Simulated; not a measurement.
# WO3 (Pm-3m): relaxation of cell and atoms with RPBE+D3(BJ)

Aim: the relaxation of cell and atoms of WO3 with RPBE+D3(BJ).

All numbers are computed with an electronic-structure code; they aren't measurements. Logs are shortened: lines on timing, memory, paths and dates and some standing lists are left out, and cuts for length are marked.

### Step 1. The crystal as given

The structure is cubic, space group Pm-3m (No. 221). The conventional cell has a = 3.806 Å, b = 3.806 Å, c = 3.806 Å, α = 90.00°, β = 90.00°, γ = 90.00°. Around W (site symmetry m-3m) lie 6 O at 1.90 Å. O (site symmetry 4/mmm) is surrounded by 2 W at 1.90 Å.

The cell comes from a database or a generator and needn't be the stable form of this composition.

### Step 2. Relaxation of cell and atoms, RPBE+D3(BJ)

Contents of input.yaml:

```yaml
crystal:
  lattice:
    - [3.80620475, 0.0, 0.0]
    - [0.0, 3.80620475, 0.0]
    - [0.0, 0.0, 3.80620475]
  atoms:
    - { symbol: W, position: [0.0, 0.0, 0.0] }
    - { symbol: O, position: [0.5, 0.0, 0.0] }
    - { symbol: O, position: [0.0, 0.5, 0.0] }
    - { symbol: O, position: [0.0, 0.0, 0.5] }
hamiltonian:
  xc: rpbe
  pseudopotentials: { kind: paw }
  dispersion: d3bj
kpoints:
  mp_grid: { grid: [7, 7, 7] }
scf:
  occupations: { method: fermi_dirac, width: 0.05 }
output:
  forces: true
  stress: true
  eigenvalues: true
relax:
  f_tol: 0.01
  max_steps: 40
  cell: { stress_tol: 0.05 }
```

Potentials or basis: built-in PAW.

Started as:

```sh
$ dft run input.yaml --threads 2 --pin off --max-ram 5632MiB --backend cpu --events-out ev --progress --plain --runs-dir out
```

What it wrote:

```text
Warning: RAYON_NUM_THREADS=2 ignored (pool sized by the plan → 2); use --threads N
Engine: dft, x86_64-unknown-linux-gnu
Pseudopotentials: kind: paw
Pseudopotential: W, paw, valence charge 14, recommended cutoff 420 eV (normal), W.paw
Pseudopotential: O, paw, valence charge 6, recommended cutoff 420 eV (normal), O.paw
Functional definition: RPBE
  parameter kappa = 0.804
  parameter beta = 0.06672455060314922
  exchange = rpbe_x(kappa = kappa, mu = beta*pi^2/3)
  correlation = pbe_c(beta = beta)
Crystal: 4 atoms, lattice volume = 55.141 Å³
Basis set: ecut = 420 eV, 1045 PW (Γ), exchange–correlation on 54×54×54 points (8 copies of the dense FFT grid, shifted against one another)
Bands: 20, of which v1, the nominal top of the filled ones, is band 16 counted from 1 (15 counted from 0)
Symmetry: 48 space group operations
Space group: Pm-3m (ITA 221), of the structure as read, at distance tolerance 3.8e-5 Å
k-points: 20 of 343
Non-local potential: W, projectors of the file, l = 0: 3, l = 1: 2, l = 2: 2, l = 3: 1
Non-local potential: O, projectors of the file, l = 0: 2, l = 1: 2, l = 2: 1
PAW form: soft (Blöchl's): semilocal exchange-correlation on the pseudo side does not see the compensation charge
PAW frozen core: W, regenerated for the run's functional, and the local potential with it (the file was generated under x = pbe(κ = 0.804, μ = 0.2195149727645171), c = pbe(β = 0.06672455060314922))
PAW frozen core: O, regenerated for the run's functional, and the local potential with it (the file was generated under x = pbe(κ = 0.804, μ = 0.2195149727645171), c = pbe(β = 0.06672455060314922))
PAW one-centre angular grid: W, 590 points (default); XC on 64 Gauss nodes
PAW one-centre angular grid: O, 110 points (default); XC on 64 Gauss nodes
Initial density: superposition of atomic densities (neutral atoms: chi_scale 0, normalization atom), corrected by the library's trained network
Initial wavefunctions: pseudopotential atomic-orbital guess
Functional: x = rpbe, c = pbe(β = 0.06672455060314922)
SCF iter   1: F=—  HF=-12108.676020 eV  |F-HF|=—  |Δ(HF+E_count)|=         —  Δρ=5.21e-3  dr2=7.38e-3  ethr=1.77e-3  ⟨swp⟩=6.0  Hψ=1989  notcnv=0
preconditioner: auto → Resta (q_TF=auto, 2.492 Å⁻¹)  ε∞=5.6  [insulator: Δε(μ)=0.788 eV  Ē_g=11.364 eV  σ=0.050 eV  W_gap=1.00  n_scr=18 (ndim 8)  ℏωp=24.5 eV  f_vac=0.201  D(μ)=0.00/eV (n_scr^D=0)  ε∞_Penn≈5.6]
SCF iter   2: F=—  HF=-12108.675317 eV  |F-HF|=—  |Δ(HF+E_count)|=   7.03e-4  Δρ=2.75e-3  dr2=1.54e-3  ethr=2.30e-5  ⟨swp⟩=2.4  Hψ=746  notcnv=0
SCF iter   3: F=—  HF=-12108.674988 eV  |F-HF|=—  |Δ(HF+E_count)|=   3.29e-4  Δρ=1.33e-3  dr2=6.19e-4  ethr=4.82e-6  ⟨swp⟩=2.0  Hψ=545  notcnv=0
SCF iter   4: F=—  HF=-12108.674961 eV  |F-HF|=—  |Δ(HF+E_count)|=   2.75e-5  Δρ=2.01e-4  dr2=3.36e-5  ethr=1.94e-6  ⟨swp⟩=2.1  Hψ=568  notcnv=0
SCF iter   5: F=—  HF=-12108.673766 eV  |F-HF|=—  |Δ(HF+E_count)|=   1.20e-3  Δρ=6.71e-5  dr2=1.99e-6  ethr=1.05e-7  ⟨swp⟩=2.0  Hψ=640  notcnv=0
SCF iter   6: F=—  HF=-12108.673760 eV  |F-HF|=—  |Δ(HF+E_count)|=   5.02e-6  Δρ=1.63e-5  dr2=1.45e-7  ethr=6.21e-9  ⟨swp⟩=2.5  Hψ=703  notcnv=0
SCF iter   7: F=-12108.673760 eV  HF=-12108.673760 eV  |F-HF|=3.09e-9  |Δ(HF+E_count)|=   8.64e-7  Δρ=4.64e-6  dr2=4.74e-9  ethr=3.13e-10  ⟨swp⟩=6.4  Hψ=1697  notcnv=0
SCF 1 converged in 7 iterations: F = -12108.673760 eV  dr2 = 4.74e-9
relax step   1: F+E_penalty+E_count = -12108.67375963 eV  Δ(F+E_penalty+E_count) = +0.000e0 eV  max|allowed force component| = 4.549e-29 eV/Å  Δτ_max = 0.0000 Å  P = -0.628 GPa  Ω = 55.141 Å³  (7 SCF iters, dr2 threshold 1.00e-7 eV, accepted)
Crystal: 4 atoms, lattice volume = 54.992 Å³
Initial density: handed on by an earlier stage of this run
Initial wavefunctions: those handed on with the density
iter 1 solved again at ethr=7.08e-7 eV; its pass at ethr=3.10e-3 eV (dr2=2.27e-4 eV) is discarded
SCF iter   1: F=—  HF=-12108.675808 eV  |F-HF|=—  |Δ(HF+E_count)|=         —  Δρ=6.44e-4  dr2=1.83e-4  ethr=7.08e-7  ⟨swp⟩=2.6  Hψ=2483  notcnv=0
preconditioner: auto → Resta (q_TF=auto, 2.493 Å⁻¹)  ε∞=5.6  [insulator: Δε(μ)=0.759 eV  Ē_g=11.381 eV  σ=0.050 eV  W_gap=1.00  n_scr=18 (ndim 8)  ℏωp=24.5 eV  f_vac=0.204  D(μ)=0.00/eV (n_scr^D=0)  ε∞_Penn≈5.6]
SCF iter   2: F=—  HF=-12108.674585 eV  |F-HF|=—  |Δ(HF+E_count)|=   1.22e-3  Δρ=2.34e-4  dr2=3.91e-5  ethr=5.72e-7  ⟨swp⟩=2.0  Hψ=636  notcnv=0
SCF iter   3: F=—  HF=-12108.674577 eV  |F-HF|=—  |Δ(HF+E_count)|=   7.58e-6  Δρ=1.13e-4  dr2=9.88e-6  ethr=1.22e-7  ⟨swp⟩=1.9  Hψ=431  notcnv=0
SCF iter   4: F=—  HF=-12108.674574 eV  |F-HF|=—  |Δ(HF+E_count)|=   3.55e-6  Δρ=3.98e-5  dr2=1.66e-6  ethr=3.09e-8  ⟨swp⟩=2.5  Hψ=607  notcnv=0
SCF iter   5: F=-12108.674572 eV  HF=-12108.674572 eV  |F-HF|=2.18e-7  |Δ(HF+E_count)|=   1.33e-6  Δρ=7.38e-6  dr2=7.26e-8  ethr=1.25e-9  ⟨swp⟩=6.3  Hψ=1812  notcnv=0
SCF 2 converged in 5 iterations: F = -12108.674572 eV  dr2 = 7.26e-8
relax step   2: F+E_penalty+E_count = -12108.67457223 eV  Δ(F+E_penalty+E_count) = -8.126e-4 eV  max|allowed force component| = 1.643e-30 eV/Å  Δτ_max = 0.0000 Å  P = +0.033 GPa  Ω = 54.992 Å³  energy of the carried Pulay correction = +5.349e-4 eV  (5 SCF iters, dr2 threshold 4.00e-7 eV, accepted)
Initial wavefunctions: pseudopotential atomic-orbital guess (no wavefunctions were taken with the density)
iter 1 solved again at ethr=1.51e-8 eV; its pass at ethr=3.10e-3 eV (dr2=4.83e-6 eV) is discarded
SCF iter   1: F=—  HF=-12108.675183 eV  |F-HF|=—  |Δ(HF+E_count)|=         —  Δρ=3.44e-5  dr2=1.70e-7  ethr=1.51e-8  ⟨swp⟩=4.0  Hψ=3400  notcnv=0
preconditioner: auto → Resta (q_TF=auto, 2.493 Å⁻¹)  ε∞=5.6  [insulator: Δε(μ)=0.754 eV  Ē_g=11.378 eV  σ=0.050 eV  W_gap=1.00  n_scr=18 (ndim 8)  ℏωp=24.5 eV  f_vac=0.206  D(μ)=0.00/eV (n_scr^D=0)  ε∞_Penn≈5.6]
SCF iter   2: F=—  HF=-12108.674004 eV  |F-HF|=—  |Δ(HF+E_count)|=   1.18e-3  Δρ=2.00e-5  dr2=1.32e-7  ethr=5.30e-10  ⟨swp⟩=3.3  Hψ=950  notcnv=0
SCF iter   3: F=—  HF=-12108.674004 eV  |F-HF|=—  |Δ(HF+E_count)|=   3.73e-8  Δρ=9.55e-6  dr2=2.99e-8  ethr=4.12e-10  ⟨swp⟩=2.4  Hψ=587  notcnv=0
SCF iter   4: F=—  HF=-12108.674004 eV  |F-HF|=—  |Δ(HF+E_count)|=   2.65e-8  Δρ=3.80e-6  dr2=9.27e-9  ethr=9.34e-11  ⟨swp⟩=2.1  Hψ=520  notcnv=0
SCF iter   5: F=—  HF=-12108.674004 eV  |F-HF|=—  |Δ(HF+E_count)|=   2.37e-8  Δρ=1.43e-6  dr2=6.56e-10  ethr=2.90e-11  ⟨swp⟩=2.1  Hψ=598  notcnv=0
SCF iter   6: F=—  HF=-12108.674004 eV  |F-HF|=—  |Δ(HF+E_count)|=   1.62e-9  Δρ=6.50e-7  dr2=6.56e-11  ethr=2.05e-12  ⟨swp⟩=2.1  Hψ=619  notcnv=0
SCF iter   7: F=-12108.674004 eV  HF=-12108.674004 eV  |F-HF|=1.82e-12  |Δ(HF+E_count)|=  2.00e-11  Δρ=3.15e-7  dr2=1.91e-11  ethr=1.00e-12  ⟨swp⟩=4.7  Hψ=1372  notcnv=0
SCF 3 converged in 7 iterations: F = -12108.674004 eV  dr2 = 1.91e-11
relax step   3: F+E_penalty+E_count = -12108.67400408 eV  Δ(F+E_penalty+E_count) = +5.682e-4 eV  max|allowed force component| = 2.744e-30 eV/Å  Δτ_max = 0.0000 Å  P = +0.017 GPa  Ω = 54.992 Å³  stress off target by 1.66e-2 GPa  SCF on the basis re-selected at this cell (its energy is not comparable with the rows above)  (7 SCF iters)
basis re-selected at this cell: Δ(F+E_penalty+E_count) = +5.682e-4 eV, ΔP = -0.016 GPa vs the last step (what re-selecting the basis moved, of the pressure what is left beyond the Pulay correction that the steps carried, after the strain that the cell walked since its last selection, with what the two solves' SCF thresholds leave and, on support functions, any second-order correction that the steps lacked; it is no measure of the basis error at this ecutwfc). This SCF's stress stands 1.66e-2 GPa from its target on what of the cell is left free (relax.cell.stress_tol is 5.00e-2 GPa) and its largest allowed force component is 2.74e-30 eV/Å (relax.f_tol is 1.00e-2 eV/Å): within both
SCF converged after 7 iterations
Free energy (F): -12108.674004 eV
Harris-Foulkes:  -12108.674004 eV  (|F-HF|=1.82e-12)
Internal energy: -12108.673931 eV  (E = F + TS)
E sigma→0 (E₀):  -12108.673967 eV
Entropy (-TS):   -0.000073 eV (-0.018 meV/atom)
Fermi energy:    6.597262 eV
--- Per-component energies (eV) ---
  E_band       = -345.061861
  E_kinetic    = 972.788674
  E_local      = -2719.009353  (includes V_loc(G=0)·N_el)
  E_nonlocal   = 137.475841
  E_hartree    = 1004.905258
  E_xc         = -487.464182
  E_vxc        = -518.176255  (∫ρ·V_xc dr)
  E_paw        = -9052.102715  (= ΣΔE_a)
  E_vpaw       = -227.958652  (= ΣTr[D̂ρ^β])
  E_aug_tail   = 0.007353  (compensation charges beyond the density's cutoff)
  E_ewald      = -1962.824805
  E_disp       = -2.369725  (pairwise vdW)
  E_core_change = -0.080278  (= ΣΔE_core)
  E_smearing   = -0.000073  (= −TS)
  E_closure    = 0.000000  (closes the sum)
  Σ components = -12108.674004   (vs F -12108.674004, Δ=0.00e0)
--- Forces (eV/Å), atoms counted from 1 ---
  atom   1  W      0.00000000     0.00000000    -0.00000000
  atom   2  O      0.00000000     0.00000000     0.00000000
  atom   3  O     -0.00000000     0.00000000    -0.00000000
  atom   4  O      0.00000000    -0.00000000    -0.00000000
  max |Σ_I F_I| component: 3.75e-30 eV/Å
--- Stress (GPa, compression-positive) ---
        0.016585      -0.000000       0.000000
       -0.000000       0.016585       0.000000
        0.000000       0.000000       0.016585
  P = ⅓ Tr σ = 0.0166 GPa (0.166 kbar)
--- Band table (eV; the first three rows and the last of 20) ---
  k-point 0: bands = ["-68.5522", "-32.7563", "-32.7563", "-32.7563", "-12.2702", "-11.4999", "-11.4999", "3.1916", "3.1916", "3.1916", "5.0858", "5.0858", "5.0858", "5.2294", "5.2294", "5.2294", "6.9398", "6.9398", "6.9398", "11.8977"]
  k-point 1: bands = ["-68.5522", "-32.7706", "-32.7556", "-32.7556", "-12.1777", "-11.4960", "-11.3495", "2.5161", "3.1557", "3.1557", "4.5038", "4.5038", "4.6530", "5.0304", "5.1863", "5.1863", "6.9498", "7.8467", "7.8467", "11.9001"]
  k-point 2: bands = ["-68.5521", "-32.8025", "-32.7541", "-32.7541", "-12.0507", "-11.4873", "-10.8686", "0.8051", "2.9961", "2.9961", "3.8488", "3.8488", "4.1138", "4.9108", "5.1914", "5.1914", "6.9723", "9.2609", "9.2609", "11.9054"]
  k-point 19: bands = ["-68.5516", "-32.8202", "-32.8201", "-32.8201", "-10.3243", "-10.2744", "-10.2744", "-0.6801", "-0.6801", "-0.0662", "1.0046", "1.0258", "1.0258", "6.1490", "6.1490", "6.1858", "11.5708", "11.6220", "11.6220", "15.9156"]
--- Relaxed structure (2 steps of the walk, 2 accepted, 1 SCFs on fresh bases) ---
  F+E_penalty+E_count = -12108.67400408 eV   max|allowed force component| = 2.744e-30 eV/Å   (the final SCF, on the basis selected at the relaxed cell)
  cell:  # Å, volume = 54.9916 Å³
    - [3.802758947226508, -2.407412430484045e-35, 4.012354050806741e-35]
    - [-2.407412430484045e-35, 3.802758947226508, 4.012354050806741e-36]
    - [4.012354050806741e-35, 4.012354050806741e-36, 3.802758947226508]
  atoms:
    - { symbol: W, position: [2.6354034493327907e-37, 6.917934054498576e-37, 3.4589670272492886e-37] }
    - { symbol: O, position: [0.5, -2.4706907337494916e-36, 1.482414440249693e-37] }
    - { symbol: O, position: [-7.906210347998372e-37, 0.5, 6.753221338915277e-37] }
    - { symbol: O, position: [2.6354034493327907e-37, 1.0871039228497762e-36, 0.5] }
```

It took 5.4 s on 2 threads of Intel Xeon at 2.50GHz (Skylake/Cascade Lake), shared host; peak memory 0.35 GiB.

What came out:

* Free energy: -12108.6740 eV
* Relaxed volume: 13.75 Å³/atom
* Relaxed cell: a = 3.803 Å, b = 3.803 Å, c = 3.803 Å, α = 90.00°, β = 90.00°, γ = 90.00°
* Space group after relaxing (to 0.05 Å): Pm-3m (No. 221)
* Energy gained by relaxing: 0.1 meV/atom
* Ionic steps: 3
* Pressure after relaxing: 0.0 GPa
* Band gap on the k mesh: 0.75 eV, indirect (least direct gap 1.71 eV)

Step by step:
```tsv
step	energy change (eV)	largest force (eV/Å)	volume (Å³)
1	0.0000	0.0000	55.14
2	-0.0008	0.0000	54.99
3	-0.0002	0.0000	54.99
```

Final structure:
```
CELL_PARAMETERS angstrom
3.80276 0.00000 0.00000
0.00000 3.80276 0.00000
0.00000 0.00000 3.80276
ATOMIC_POSITIONS crystal
W 0.00000 0.00000 0.00000
O 0.50000 0.00000 0.00000
O 0.00000 0.50000 0.00000
O 0.00000 0.00000 0.50000
```

Caveat: odd divisions of the mesh miss points on the zone boundary, where band edges often lie, so the gap on the mesh can be too wide; the plane-wave basis is chosen anew once the cell has moved, so the energies of steps on either side of that aren't comparable; the pressure holds a Pulay correction of +0.6 GPa for the finite cutoff; spin-orbit coupling is left out, which moves the levels of the heavy elements; the PAW data sets come from PBE, with cores solved anew for the run's functional, which leaves a small shift of forces and pressure. A k mesh can miss the band edges.
